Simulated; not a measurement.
# YSi₂Os₂ at several levels of theory

One geometry, relaxed with PBE, and single points on it; plane waves with PAW potentials, scalar-relativistic unless the row names spin-orbit coupling. No spin polarisation. Meshes are on the primitive cell of 5 atoms. Gaps are the least over mesh and band path; pressure is positive in compression. Smearing is Gaussian, 0.10 eV.

```
CELL_PARAMETERS angstrom
-2.08532 2.08532 4.85040
2.08532 -2.08532 4.85040
2.08532 2.08532 -4.85040
ATOMIC_POSITIONS crystal
Y 0.00000 0.00000 0.00000
Si 0.37198 0.37198 0.00000
Si 0.62802 0.62802 0.00000
Os 0.75000 0.25000 0.50000
Os 0.25000 0.75000 0.50000
```

```
level cutoff (eV) k mesh gap (eV) pressure (GPa) rough cost with bands (core-min)
  PBE          420  12×12×12         0             0.0                               2.6
```

Problem. What do r2SCAN, PBE with spin-orbit coupling, LDA give on the same cell?

Solution.
| level | cutoff (eV) | k mesh | gap (eV) | pressure (GPa) | rough cost with bands (core-min) |
| --- | --- | --- | --- | --- | --- |
| r2SCAN | 500 | 12×12×12 | 0 | -2.8 | 4 |
| PBE with spin-orbit coupling | 420 | 12×12×12 | 0 | 0.0 | 5 |
| LDA | 420 | 12×12×12 | 0 | -8.7 | 2.3 |

Spin-orbit coupling is left out except in a row that names it, which matters for the bands of heavy elements.

Hardware for the timed runs behind this: one thread of Arm Neoverse V1. The hosts were shared with other jobs. The program was a development build.
